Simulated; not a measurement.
# Ba2LaTaO6 (C2/m): the equilibrium volume, part 2 of 2

Aim: the volume at which the pressure of Ba2LaTaO6 (C2/m) vanishes.

DFT PBEsol, scalar-relativistic, plane waves, PAW. Earlier steps stand in the parts before.

**3. Relaxing cell and atoms**

input.yaml reads:

```yaml
crystal:
  lattice:
    - [5.28954902, -3.05696338, 0.0]
    - [5.28954902, 3.05696338, 0.0]
    - [-3.56746804, 0.0, 5.05987278]
  atoms:
    - { symbol: Ba, position: [0.24804683, 0.24804683, 0.74212788] }
    - { symbol: Ba, position: [0.75195317, 0.75195317, 0.25787212] }
    - { symbol: La, position: [0.0, 0.0, 0.0] }
    - { symbol: O, position: [0.23256193, 0.69432036, 0.68871281] }
    - { symbol: O, position: [0.30567964, 0.76743807, 0.31128719] }
    - { symbol: O, position: [0.76743807, 0.30567964, 0.31128719] }
    - { symbol: O, position: [0.69432036, 0.23256193, 0.68871281] }
    - { symbol: O, position: [0.27340062, 0.27340062, 0.20672254] }
    - { symbol: O, position: [0.72659938, 0.72659938, 0.79327746] }
    - { symbol: Ta, position: [0.5, 0.5, 0.5] }
basis:
  ecutwfc: 420
kpoints:
  mp_grid: { grid: [4, 4, 4] }
hamiltonian:
  xc: pbesol
scf:
  occupations: { method: gaussian, width: 0.02 }
output:
  forces: true
  stress: true
  eigenvalues: true
relax:
  adjacent_minimum: "off"
  f_tol: 0.005
  max_steps: 80
  cell: { stress_tol: 0.05 }
```

The run is started by

```sh
> dft run input.yaml --threads 8 --pin off --max-ram 14336MiB --backend cpu --events-out ev --progress --plain --runs-dir out
```

Log:

```text
Warning: RAYON_NUM_THREADS=8 ignored (pool sized by the plan → 8); use --threads N
Engine: dft, aarch64-unknown-linux-gnu
Pseudopotentials: kind: paw
Pseudopotential: Ba, paw, valence charge 10, recommended cutoff 420 eV (normal), Ba.paw
Pseudopotential: La, paw, valence charge 11, recommended cutoff 420 eV (normal), La.paw
Pseudopotential: O, paw, valence charge 6, recommended cutoff 420 eV (normal), O.paw
Pseudopotential: Ta, paw, valence charge 13, recommended cutoff 420 eV (normal), Ta.paw
Functional definition: PBEsol
  exchange = pbesol_x
  correlation = pbesol_c
Crystal: 10 atoms, lattice volume = 163.636 Å³
Basis set: ecut = 420 eV, 3185 PW (Γ), exchange–correlation on 90×90×90 points (8 copies of the dense FFT grid, shifted against one another)
Bands: 50, of which v1, the nominal top of the filled ones, is band 40 counted from 1 (39 counted from 0)
Symmetry: 4 space group operations
Space group: C2/m (ITA 12), of the structure as read, at distance tolerance 5.5e-5 Å
k-points: 24 of 64
Non-local potential: Ba, projectors of the file, l = 0: 3, l = 1: 2, l = 2: 2, l = 3: 2
Non-local potential: La, projectors of the file, l = 0: 3, l = 1: 2, l = 2: 2, l = 3: 3
Non-local potential: O, projectors of the file, l = 0: 2, l = 1: 2, l = 2: 1
Non-local potential: Ta, projectors of the file, l = 0: 3, l = 1: 2, l = 2: 2, l = 3: 1
PAW form: soft (Blöchl's): semilocal exchange-correlation on the pseudo side does not see the compensation charge
PAW frozen core: Ba, regenerated for the run's functional, and the local potential with it (the file was generated under x = pbe(κ = 0.804, μ = 0.2195149727645171), c = pbe(β = 0.06672455060314922))
PAW frozen core: La, regenerated for the run's functional, and the local potential with it (the file was generated under x = pbe(κ = 0.804, μ = 0.2195149727645171), c = pbe(β = 0.06672455060314922))
PAW frozen core: O, regenerated for the run's functional, and the local potential with it (the file was generated under x = pbe(κ = 0.804, μ = 0.2195149727645171), c = pbe(β = 0.06672455060314922))
PAW frozen core: Ta, regenerated for the run's functional, and the local potential with it (the file was generated under x = pbe(κ = 0.804, μ = 0.2195149727645171), c = pbe(β = 0.06672455060314922))
PAW one-centre angular grid: Ba, 194 points (default); XC on 64 Gauss nodes
PAW one-centre angular grid: La, 590 points (default); XC on 64 Gauss nodes
PAW one-centre angular grid: O, 110 points (default); XC on 64 Gauss nodes
PAW one-centre angular grid: Ta, 590 points (default); XC on 64 Gauss nodes
Initial density: superposition of atomic densities (neutral atoms: chi_scale 0, normalization atom), corrected by the library's trained network
Initial wavefunctions: pseudopotential atomic-orbital guess
Functional: x = pbesol(κ = 0.804, μ = 0.12345679012345678), c = pbesol(β = 0.046)
SCF iter   1: F=—  HF=-31074.396534 eV  |F-HF|=—  |Δ(HF+E_count)|=         —  Δρ=1.53e-2  dr2=3.46e-1  ethr=1.77e-3  ⟨swp⟩=7.9  Hψ=5562  notcnv=0  defer=1
preconditioner: auto → Resta (q_TF=auto, 2.422 Å⁻¹)  ε∞=4.9  [insulator: Δε(μ)=3.367 eV  Ē_g=11.994 eV  σ=0.020 eV  W_gap=1.00  n_scr=50 (ndim 8)  ℏωp=23.6 eV  f_vac=0.001  D(μ)=0.00/eV (n_scr^D=0)  ε∞_Penn≈4.9]
SCF iter   2: F=—  HF=-31074.322921 eV  |F-HF|=—  |Δ(HF+E_count)|=   7.36e-2  Δρ=4.81e-3  dr2=2.57e-2  ethr=4.33e-4  ⟨swp⟩=2.9  Hψ=2346  notcnv=0  defer=130
SCF iter   3: F=—  HF=-31074.317520 eV  |F-HF|=—  |Δ(HF+E_count)|=   5.40e-3  Δρ=1.12e-3  dr2=1.98e-3  ethr=3.22e-5  ⟨swp⟩=3.2  Hψ=2019  notcnv=0  defer=130
SCF iter   4: F=—  HF=-31074.317668 eV  |F-HF|=—  |Δ(HF+E_count)|=   1.47e-4  Δρ=2.49e-4  dr2=9.50e-5  ethr=2.47e-6  ⟨swp⟩=2.8  Hψ=2151  notcnv=0  defer=130
SCF iter   5: F=—  HF=-31074.317813 eV  |F-HF|=—  |Δ(HF+E_count)|=   1.45e-4  Δρ=7.02e-5  dr2=8.53e-6  ethr=1.19e-7  ⟨swp⟩=2.0  Hψ=2137  notcnv=0  defer=130
SCF iter   6: F=—  HF=-31074.317819 eV  |F-HF|=—  |Δ(HF+E_count)|=   5.71e-6  Δρ=4.35e-5  dr2=3.67e-6  ethr=1.07e-8  ⟨swp⟩=2.2  Hψ=1797  notcnv=0  defer=130
SCF iter   7: F=—  HF=-31074.317819 eV  |F-HF|=—  |Δ(HF+E_count)|=   3.78e-7  Δρ=2.49e-5  dr2=1.15e-6  ethr=4.59e-9  ⟨swp⟩=2.0  Hψ=1963  notcnv=0  defer=130
SCF iter   8: F=—  HF=-31074.317819 eV  |F-HF|=—  |Δ(HF+E_count)|=   1.19e-7  Δρ=7.58e-6  dr2=1.16e-7  ethr=1.44e-9  ⟨swp⟩=2.0  Hψ=1753  notcnv=0  defer=130
SCF iter   9: F=-31074.317819 eV  HF=-31074.317819 eV  |F-HF|=8.80e-10  |Δ(HF+E_count)|=   5.59e-9  Δρ=8.45e-7  dr2=1.41e-9  ethr=1.25e-10  ⟨swp⟩=12.6  Hψ=6136  notcnv=0
SCF 1 converged in 9 iterations: F = -31074.317819 eV  dr2 = 1.41e-9
relax step   1: F+E_penalty+E_count = -31074.31781897 eV  Δ(F+E_penalty+E_count) = +0.000e0 eV  max|allowed force component| = 1.288e-1 eV/Å  Δτ_max = 0.0000 Å  P = -3.533 GPa  Ω = 163.636 Å³  (9 SCF iters, dr2 threshold 1.00e-7 eV, accepted)
Crystal: 10 atoms, lattice volume = 151.406 Å³
Basis set: ecut = 420 eV, 2929 PW (Γ), exchange–correlation on 90×90×90 points (8 copies of the dense FFT grid, shifted against one another)
Initial density: handed on by an earlier stage of this run
Initial wavefunctions: those handed on with the density
iter 1 solved again at ethr=2.08e-4 eV; its pass at ethr=3.10e-3 eV (dr2=1.66e-1 eV) is discarded
SCF iter   1: F=—  HF=-31074.265658 eV  |F-HF|=—  |Δ(HF+E_count)|=         —  Δρ=8.44e-3  dr2=1.68e-1  ethr=2.08e-4  ⟨swp⟩=2.7  Hψ=6341  notcnv=0
preconditioner: auto → Resta (q_TF=auto, 2.453 Å⁻¹)  ε∞=4.5  [insulator: Δε(μ)=3.582 eV  Ē_g=13.451 eV  σ=0.020 eV  W_gap=1.00  n_scr=30 (ndim 8)  ℏωp=25.2 eV  f_vac=0.000  D(μ)=0.00/eV (n_scr^D=0)  ε∞_Penn≈4.5]
SCF iter   2: F=—  HF=-31074.230282 eV  |F-HF|=—  |Δ(HF+E_count)|=   3.54e-2  Δρ=4.17e-3  dr2=3.01e-2  ethr=2.08e-4  ⟨swp⟩=4.8  Hψ=2431  notcnv=0  defer=18
SCF iter   3: F=—  HF=-31074.224990 eV  |F-HF|=—  |Δ(HF+E_count)|=   5.29e-3  Δρ=1.98e-3  dr2=5.58e-3  ethr=3.76e-5  ⟨swp⟩=4.3  Hψ=2548  notcnv=0  defer=51
SCF iter   4: F=—  HF=-31074.224226 eV  |F-HF|=—  |Δ(HF+E_count)|=   7.63e-4  Δρ=7.67e-4  dr2=8.03e-4  ethr=6.98e-6  ⟨swp⟩=2.1  Hψ=2215  notcnv=0  defer=85
SCF iter   5: F=—  HF=-31074.224327 eV  |F-HF|=—  |Δ(HF+E_count)|=   1.01e-4  Δρ=1.85e-4  dr2=4.52e-5  ethr=1.00e-6  ⟨swp⟩=2.0  Hψ=1702  notcnv=0  defer=85
SCF iter   6: F=—  HF=-31074.224351 eV  |F-HF|=—  |Δ(HF+E_count)|=   2.36e-5  Δρ=1.31e-4  dr2=2.27e-5  ethr=5.65e-8  ⟨swp⟩=2.0  Hψ=1972  notcnv=0  defer=85
SCF iter   7: F=-31074.224348 eV  HF=-31074.224348 eV  |F-HF|=3.63e-7  |Δ(HF+E_count)|=   2.88e-6  Δρ=2.58e-5  dr2=8.24e-7  ethr=1.25e-9  ⟨swp⟩=10.9  Hψ=7207  notcnv=0
SCF 2 converged in 7 iterations: F = -31074.224348 eV  dr2 = 8.24e-7
relax step   2: F+E_penalty+E_count = -31074.22434836 eV  Δ(F+E_penalty+E_count) = +9.347e-2 eV  max|allowed force component| = 5.190e-1 eV/Å  Δτ_max = 0.0757 Å  P = +6.708 GPa  Ω = 151.406 Å³  energy of the carried Pulay correction = +3.667e-2 eV  (7 SCF iters, dr2 threshold 1.00e-6 eV, rejected (line search))
Crystal: 10 atoms, lattice volume = 158.772 Å³
Basis set: ecut = 420 eV, 3123 PW (Γ), exchange–correlation on 90×90×90 points (8 copies of the dense FFT grid, shifted against one another)
iter 1 solved again at ethr=1.56e-4 eV; its pass at ethr=3.10e-3 eV (dr2=1.25e-1 eV) is discarded
SCF iter   1: F=—  HF=-31074.430685 eV  |F-HF|=—  |Δ(HF+E_count)|=         —  Δρ=6.18e-3  dr2=1.26e-1  ethr=1.56e-4  ⟨swp⟩=2.9  Hψ=6358  notcnv=0
preconditioner: auto → Resta (q_TF=auto, 2.434 Å⁻¹)  ε∞=4.8  [insulator: Δε(μ)=3.609 eV  Ē_g=12.299 eV  σ=0.020 eV  W_gap=1.00  n_scr=40 (ndim 8)  ℏωp=23.9 eV  f_vac=0.001  D(μ)=0.00/eV (n_scr^D=0)  ε∞_Penn≈4.8]
SCF iter   2: F=—  HF=-31074.402085 eV  |F-HF|=—  |Δ(HF+E_count)|=   2.86e-2  Δρ=2.98e-3  dr2=2.58e-2  ethr=1.56e-4  ⟨swp⟩=5.1  Hψ=2425  notcnv=0  defer=12
SCF iter   3: F=—  HF=-31074.396094 eV  |F-HF|=—  |Δ(HF+E_count)|=   5.99e-3  Δρ=1.95e-3  dr2=6.64e-3  ethr=3.22e-5  ⟨swp⟩=4.8  Hψ=2398  notcnv=0  defer=21
SCF iter   4: F=—  HF=-31074.394727 eV  |F-HF|=—  |Δ(HF+E_count)|=   1.37e-3  Δρ=5.16e-4  dr2=4.61e-4  ethr=8.30e-6  ⟨swp⟩=2.3  Hψ=2265  notcnv=0  defer=51
SCF iter   5: F=—  HF=-31074.394706 eV  |F-HF|=—  |Δ(HF+E_count)|=   2.12e-5  Δρ=1.59e-4  dr2=3.96e-5  ethr=5.77e-7  ⟨swp⟩=2.0  Hψ=2012  notcnv=0  defer=51
SCF iter   6: F=—  HF=-31074.394719 eV  |F-HF|=—  |Δ(HF+E_count)|=   1.30e-5  Δρ=1.25e-4  dr2=2.19e-5  ethr=4.95e-8  ⟨swp⟩=2.0  Hψ=1934  notcnv=0  defer=51
SCF iter   7: F=—  HF=-31074.394719 eV  |F-HF|=—  |Δ(HF+E_count)|=   4.87e-7  Δρ=2.56e-5  dr2=7.54e-7  ethr=2.74e-8  ⟨swp⟩=2.0  Hψ=1938  notcnv=0  defer=51
SCF iter   8: F=—  HF=-31074.394860 eV  |F-HF|=—  |Δ(HF+E_count)|=   1.41e-4  Δρ=4.16e-6  dr2=3.55e-8  ethr=9.43e-10  ⟨swp⟩=2.0  Hψ=2068  notcnv=0  defer=53
SCF iter   9: F=—  HF=-31074.394860 eV  |F-HF|=—  |Δ(HF+E_count)|=   2.76e-8  Δρ=7.94e-7  dr2=1.18e-9  ethr=4.43e-11  ⟨swp⟩=2.0  Hψ=1791  notcnv=0  defer=53
SCF iter  10: F=-31074.394860 eV  HF=-31074.394860 eV  |F-HF|=1.82e-11  |Δ(HF+E_count)|=  6.51e-10  Δρ=2.01e-7  dr2=8.19e-11  ethr=1.00e-12  ⟨swp⟩=9.1  Hψ=6784  notcnv=0
SCF 3 converged in 10 iterations: F = -31074.394860 eV  dr2 = 8.19e-11
relax step   3: F+E_penalty+E_count = -31074.39485968 eV  Δ(F+E_penalty+E_count) = -7.704e-2 eV  max|allowed force component| = 1.929e-1 eV/Å  Δτ_max = 0.0468 Å  P = -0.127 GPa  Ω = 158.772 Å³  energy of the carried Pulay correction = +1.425e-2 eV  (10 SCF iters, accepted)
[... 11 lines left out ...]
relax step   4: F+E_penalty+E_count = -31074.40183898 eV  Δ(F+E_penalty+E_count) = -6.979e-3 eV  max|allowed force component| = 1.648e-1 eV/Å  Δτ_max = 0.0387 Å  P = -0.282 GPa  Ω = 158.782 Å³  energy of the carried Pulay correction = +1.422e-2 eV  (6 SCF iters, dr2 threshold 1.00e-6 eV, accepted)
[... 10 lines left out ...]
relax step   5: F+E_penalty+E_count = -31074.40735980 eV  Δ(F+E_penalty+E_count) = -5.521e-3 eV  max|allowed force component| = 2.296e-2 eV/Å  Δτ_max = 0.0075 Å  P = +0.053 GPa  Ω = 158.586 Å³  energy of the carried Pulay correction = +1.480e-2 eV  (6 SCF iters, dr2 threshold 1.00e-6 eV, accepted)
[... 10 lines left out ...]
relax step   6: F+E_penalty+E_count = -31074.40736184 eV  Δ(F+E_penalty+E_count) = -2.032e-6 eV  max|allowed force component| = 2.832e-3 eV/Å  Δτ_max = 0.0013 Å  P = -0.002 GPa  Ω = 158.614 Å³  energy of the carried Pulay correction = +1.472e-2 eV  (5 SCF iters, dr2 threshold 3.29e-8 eV, accepted)
[... 11 lines left out ...]
relax step   7: F+E_penalty+E_count = -31074.39502835 eV  Δ(F+E_penalty+E_count) = +1.233e-2 eV  max|allowed force component| = 2.832e-3 eV/Å  Δτ_max = 0.0000 Å  P = -0.148 GPa  Ω = 158.614 Å³  stress off target by 1.59e-1 GPa  SCF on the basis re-selected at this cell (its energy is not comparable with the rows above)  (7 SCF iters)
[... 11 lines left out ...]
relax step   8: F+E_penalty+E_count = -31074.39561181 eV  Δ(F+E_penalty+E_count) = -5.835e-4 eV  max|allowed force component| = 6.513e-4 eV/Å  Δτ_max = 0.0010 Å  P = -0.005 GPa  Ω = 158.445 Å³  energy of the carried Pulay correction = +4.983e-4 eV  (5 SCF iters, dr2 threshold 6.34e-8 eV, accepted)
iter 1 solved again at ethr=3.30e-7 eV; its pass at ethr=3.10e-3 eV (dr2=2.64e-4 eV) is discarded
SCF iter   1: F=—  HF=-31074.394958 eV  |F-HF|=—  |Δ(HF+E_count)|=         —  Δρ=9.23e-6  dr2=2.66e-8  ethr=3.30e-7  ⟨swp⟩=3.1  Hψ=9065  notcnv=0
eigensolver tolerance schedule: the retry pair's looser diagonalisation over-reported the residual by 9904.98 of it (diagonalisation noise at an unbounded share of the residual, at the tolerance the schedule requests for it); recorded, not acted on — ethr = c·dr2/N_el stays at c = 1.0e-1
preconditioner: auto → Resta (q_TF=auto, 2.435 Å⁻¹)  ε∞=4.9  [insulator: Δε(μ)=3.619 eV  Ē_g=12.205 eV  σ=0.020 eV  W_gap=1.00  n_scr=40 (ndim 8)  ℏωp=24.0 eV  f_vac=0.000  D(μ)=0.00/eV (n_scr^D=0)  ε∞_Penn≈4.9]
SCF iter   2: F=—  HF=-31074.395099 eV  |F-HF|=—  |Δ(HF+E_count)|=   1.41e-4  Δρ=4.45e-6  dr2=1.01e-8  ethr=3.33e-11  ⟨swp⟩=4.0  Hψ=3060  notcnv=0
SCF iter   3: F=—  HF=-31074.395099 eV  |F-HF|=—  |Δ(HF+E_count)|=   6.51e-9  Δρ=2.07e-6  dr2=1.98e-9  ethr=1.26e-11  ⟨swp⟩=2.0  Hψ=1604  notcnv=0
SCF iter   4: F=—  HF=-31074.395099 eV  |F-HF|=—  |Δ(HF+E_count)|=   2.14e-9  Δρ=2.47e-7  dr2=1.67e-10  ethr=2.47e-12  ⟨swp⟩=2.0  Hψ=1954  notcnv=0
SCF iter   5: F=-31074.395099 eV  HF=-31074.395099 eV  |F-HF|=7.28e-12  |Δ(HF+E_count)|=  5.82e-11  Δρ=1.11e-7  dr2=3.22e-11  ethr=1.00e-12  ⟨swp⟩=6.8  Hψ=5353  notcnv=0
SCF 9 converged in 5 iterations: F = -31074.395099 eV  dr2 = 3.22e-11
relax step   9: F+E_penalty+E_count = -31074.39509918 eV  Δ(F+E_penalty+E_count) = +5.126e-4 eV  max|allowed force component| = 6.226e-4 eV/Å  Δτ_max = 0.0000 Å  P = -0.008 GPa  Ω = 158.445 Å³  stress off target by 9.57e-3 GPa  SCF on the basis re-selected at this cell (its energy is not comparable with the rows above)  (5 SCF iters)
basis re-selected at this cell: Δ(F+E_penalty+E_count) = +5.126e-4 eV, ΔP = -0.003 GPa vs the last step (what re-selecting the basis moved, of the pressure what is left beyond the Pulay correction that the steps carried, after the strain that the cell walked since its last selection, with what the two solves' SCF thresholds leave and, on support functions, any second-order correction that the steps lacked; it is no measure of the basis error at this ecutwfc). This SCF's stress stands 9.57e-3 GPa from its target on what of the cell is left free (relax.cell.stress_tol is 5.00e-2 GPa) and its largest allowed force component is 6.23e-4 eV/Å (relax.f_tol is 5.00e-3 eV/Å): within both
SCF converged after 5 iterations
Free energy (F): -31074.395099 eV
Harris-Foulkes:  -31074.395099 eV  (|F-HF|=7.28e-12)
Internal energy: -31074.395099 eV  (E = F + TS)
E sigma→0 (E₀):  -31074.395099 eV
Fermi energy:    11.107433 eV
--- Per-component energies (eV) ---
  E_band       = -200.013955
  E_kinetic    = 1947.169003
  E_local      = -3821.849000  (includes V_loc(G=0)·N_el)
  E_nonlocal   = 521.199528
  E_hartree    = 1405.902970
  E_xc         = -1131.258755
  E_vxc        = -1189.817087  (∫ρ·V_xc dr)
  E_paw        = -24796.508821  (= ΣΔE_a)
  E_vpaw       = -468.537052  (= ΣTr[D̂ρ^β])
  E_aug_tail   = 0.014524  (compensation charges beyond the density's cutoff)
  E_ewald      = -5199.962297
  E_core_change = 0.897750  (= ΣΔE_core)
  E_smearing   = -0.000000  (= −TS)
  E_closure    = 0.000000  (closes the sum)
  Σ components = -31074.395099   (vs F -31074.395099, Δ=0.00e0)
--- Forces (eV/Å), atoms counted from 1 ---
  atom   1  Ba    -0.00009695     0.00000000    -0.00062263
  atom   2  Ba     0.00009695    -0.00000000     0.00062263
  atom   3  La     0.00000000     0.00000000     0.00000000
  atom   4  O     -0.00002141     0.00010777    -0.00015022
  atom   5  O      0.00002141     0.00010777     0.00015022
  atom   6  O      0.00002141    -0.00010777     0.00015022
  atom   7  O     -0.00002141    -0.00010777    -0.00015022
  atom   8  O     -0.00031066    -0.00000000     0.00014410
  atom   9  O      0.00031066     0.00000000    -0.00014410
  atom  10  Ta     0.00000000     0.00000000     0.00000000
  max |Σ_I F_I| component: 0.00e0 eV/Å
--- Stress (GPa, compression-positive) ---
       -0.009238       0.000000       0.001212
        0.000000      -0.009152       0.000000
        0.001212       0.000000      -0.005083
  P = ⅓ Tr σ = -0.0078 GPa (-0.078 kbar)
--- Band table (eV; the first three rows and the last of 24) ---
  k-point 0: bands = ["-57.4866", "-24.0972", "-24.0858", "-24.0708", "-19.9361", "-15.7712", "-15.6699", "-6.9810", "-6.9668", "-6.8430", "-6.7960", "-6.7617", "-6.7193", "-3.1560", "-3.1199", "-3.0501", "-1.4487", "-1.2548", "-1.1642", "-0.8337", "-0.7953", "-0.7338", "5.6082", "5.6239", "5.9884", "6.6256", "6.6661", "6.6710", "7.9896", "8.0632", "8.2819", "8.4228", "8.4931", "8.5743", "8.8434", "8.9568", "8.9710", "8.9948", "9.0300", "9.0380", "12.9442", "13.1672", "13.2031", "14.0446", "14.7441", "14.7853", "14.8181", "14.8384", "14.8777", "14.8786"]
  k-point 1: bands = ["-57.4866", "-24.0972", "-24.0859", "-24.0710", "-19.9339", "-15.7588", "-15.6837", "-7.4579", "-7.1470", "-7.0441", "-6.4924", "-6.4047", "-6.3780", "-3.2214", "-3.1986", "-3.1788", "-1.3169", "-1.1771", "-0.9820", "-0.8915", "-0.8304", "-0.7420", "5.9792", "6.0048", "6.2610", "6.3684", "6.6344", "6.6410", "7.5180", "7.7002", "7.7843", "8.1596", "8.1804", "8.4884", "8.5900", "8.7601", "8.7623", "8.9097", "9.0286", "9.2276", "13.3115", "13.4734", "13.4928", "14.5094", "14.8553", "14.9006", "14.9698", "15.0282", "15.1262", "15.1711"]
  k-point 2: bands = ["-57.4866", "-24.0972", "-24.0860", "-24.0712", "-19.9316", "-15.7365", "-15.7074", "-7.6743", "-7.2769", "-7.1257", "-6.2908", "-6.2189", "-6.1701", "-3.3415", "-3.2875", "-3.2819", "-1.1495", "-1.0869", "-0.9622", "-0.9134", "-0.7459", "-0.7455", "6.1145", "6.4529", "6.5938", "6.7017", "6.7281", "6.8270", "6.9960", "7.0798", "7.2202", "7.5652", "7.7710", "8.2317", "8.5125", "8.5983", "8.7503", "8.8230", "8.9987", "9.2978", "13.7302", "13.7639", "14.0282", "14.7114", "14.7261", "15.0884", "15.1196", "15.1886", "15.1975", "15.2697"]
  k-point 23: bands = ["-57.4866", "-24.0973", "-24.0865", "-24.0709", "-19.9318", "-15.7229", "-15.7177", "-7.6603", "-7.2467", "-7.1848", "-6.3396", "-6.2453", "-6.1232", "-3.3686", "-3.3522", "-3.2002", "-1.1628", "-1.0027", "-0.9497", "-0.8891", "-0.7409", "-0.7151", "6.1120", "6.4491", "6.4943", "6.7597", "6.8161", "6.8193", "6.8834", "7.0856", "7.2470", "7.6034", "7.7582", "8.1202", "8.4616", "8.5743", "8.8357", "8.8389", "9.0111", "9.0653", "13.7330", "13.9239", "14.1235", "14.6345", "14.7106", "14.8258", "15.0852", "15.1803", "15.2313", "15.3399"]
--- Relaxed structure (7 steps of the walk, 6 accepted, 2 SCFs on fresh bases) ---
  F+E_penalty+E_count = -31074.39509918 eV   max|allowed force component| = 6.226e-4 eV/Å   (the final SCF, on the basis selected at the relaxed cell)
  cell:  # Å, volume = 158.4454 Å³
    - [5.220710379849373, -3.023015360226516, -0.000617860564740397]
    - [5.220710379849373, 3.023015360226516, -0.0006178605647404079]
    - [-3.521631740556639, -8.822651154904444e-18, 5.020139091546352]
  atoms:
    - { symbol: Ba, position: [0.24756146896209036, 0.24756146896209036, 0.7391370777824782] }
    - { symbol: Ba, position: [0.7524385310379097, 0.7524385310379097, 0.2608629222175219] }
    - { symbol: La, position: [-1.4186655680324203e-20, 1.418665568032427e-20, 7.528103229331094e-41] }
    - { symbol: O, position: [0.2244325728902213, 0.6891856528548745, 0.6820118512580894] }
    - { symbol: O, position: [0.3108143471451257, 0.7755674271097787, 0.3179881487419106] }
    - { symbol: O, position: [0.7755674271097787, 0.3108143471451256, 0.31798814874191056] }
    - { symbol: O, position: [0.6891856528548745, 0.2244325728902213, 0.6820118512580894] }
    - { symbol: O, position: [0.2734052061038966, 0.2734052061038966, 0.19627537482782292] }
    - { symbol: O, position: [0.7265947938961035, 0.7265947938961035, 0.8037246251721774] }
    - { symbol: Ta, position: [0.5, 0.5, 0.5] }
```

Wall time 21 s (8 threads of Arm Neoverse V1, shared host); peak memory 0.89 GiB.

The steps of the relaxation:

```tsv
step	energy from step 1 (meV/atom)	largest force component (eV/Å)	pressure (GPa)	volume (Å³/atom)
1	0.0	0.129	-3.53	16.364
2	9.3	0.519	6.71	15.141
3	-7.7	0.193	-0.13	15.877
4	-8.4	0.165	-0.28	15.878
5	-9.0	0.023	0.05	15.859
6	-9.0	0.003	0.00	15.861
7	-7.7	0.003	-0.15	15.861
8	-7.8	0.001	0.00	15.845
9	-7.7	0.001	-0.01	15.845
```

Step 1 is the start. Step 2 was tried and not accepted. Step 7 repeats a cell on a basis chosen anew, so the energy can jump there without a move. Step 9 repeats the geometry before it on a plane-wave basis chosen anew for the final cell, which shifts the energy by +0.1 meV/atom.

Result: volume 15.845 Å³/atom, pressure -0.01 GPa, mesh gap 3.62 eV.

**4. The cell, before and after**

The cell before and after:

| cell as typed | before | after | change |
| --- | --- | --- | --- |
| a (Å) | 6.109 | 6.033 | -1.3 % |
| b (Å) | 6.109 | 6.033 | -1.3 % |
| c (Å) | 6.191 | 6.132 | -1.0 % |
| α (°) | 119.93 | 119.81 | -0.12° |
| β (°) | 119.93 | 119.81 | -0.12° |
| γ (°) | 60.05 | 60.15 | +0.10° |
| volume (Å³/atom) | 16.364 | 15.845 | -3.2 % |
| shortest distance (Å) | 2.007 | 2.000 | -0.3 % |
| space group | C2/m | C2/m | same |

**5. Summary of results**

This closing draws on all 2 parts. Changes of volume or cell count from the first structure of part 1.

| quantity | value |
| --- | --- |
| volume | 15.845 Å³/atom |
| pressure | -0.01 GPa |
| conventional cell | a = 10.441 Å, b = 6.046 Å, c = 6.132 Å, α = 90.00°, β = 125.06°, γ = 90.00° |
| gap on the mesh | 3.62 eV |

What this shows: Over the 2 runs shown the cell moved from 16.36 to 15.84 Å³/atom, a change of -3.2 %, where the pressure is zero within 0.01 GPa. Spin–orbit coupling is left out, though the cell holds Ta; in elements this heavy it can shift levels and gaps by tenths of an eV.

These are semilocal Kohn-Sham gaps, which aren't the measured quantity. Such gaps usually fall short of the measured ones.
